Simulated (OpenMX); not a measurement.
TlBr:

```
CELL_PARAMETERS angstrom
0.00000 3.34204 3.34204
3.34204 0.00000 3.34204
3.34204 3.34204 0.00000
ATOMIC_POSITIONS crystal
Tl 0.00000 0.00000 0.00000
Br 0.50000 0.50000 0.50000
```

The cell comes from a database or a generator and needn't be the stable form of this composition.

| Property | Result |
| --- | --- |
| Program | OpenMX 3.8.5 |
| Task | single point |
| Functional | PBE |
| Potentials or basis | OpenMX 2013 PBE set, Tl8.0-s3p2d2f1, Br7.0-s3p2d2, grid cutoff 500 Ry |
| k mesh | 7 × 7 × 7 |
| Occupations | fermi-dirac, width 0.05 eV |
| Spin | no spin polarisation |

On this cell: pressure 1.1 GPa; largest force zero by symmetry; band gap on the k mesh 2.42 eV, direct.

The same run follows on a disturbed copy (atoms moved at random, drawn with an rms of 0.05 Å):

```
Tl Br
1.0
     0.00000    3.34204    3.34204
     3.34204    0.00000    3.34204
     3.34204    3.34204    0.00000
Tl Br
1 1
Cartesian
  -0.0163 -0.0114 0.0119
  3.3491 3.2851 3.3225
```

What does the disturbed cell give?

The energy moves by +0.7 meV/atom; pressure 1.1 GPa; largest force 0.046 eV/Å; band gap on the k mesh 2.42 eV, direct.

Forces in eV/Å, atoms in the order of the input:
```
Tl   0.020 -0.033 -0.024
Br  -0.018  0.034  0.023
```

Caveats: spin-orbit coupling is left out, which as a rule narrows the gap of such compounds by several tenths of an eV; an odd mesh through Γ misses points on the zone boundary, where band edges often lie; the basis of atomic orbitals isn't converged, which shifts pressures, moduli and gaps.

Run times: of two timed runs behind this (PBE single point; inputs of 2 atoms), the shorter needed 90 s of wall time and the longer 93 s, on one thread of Arm Neoverse V1. Launch command: `openmx TlBr.dat -nt 1 > TlBr.std`. The hosts were shared, so the times are rough.
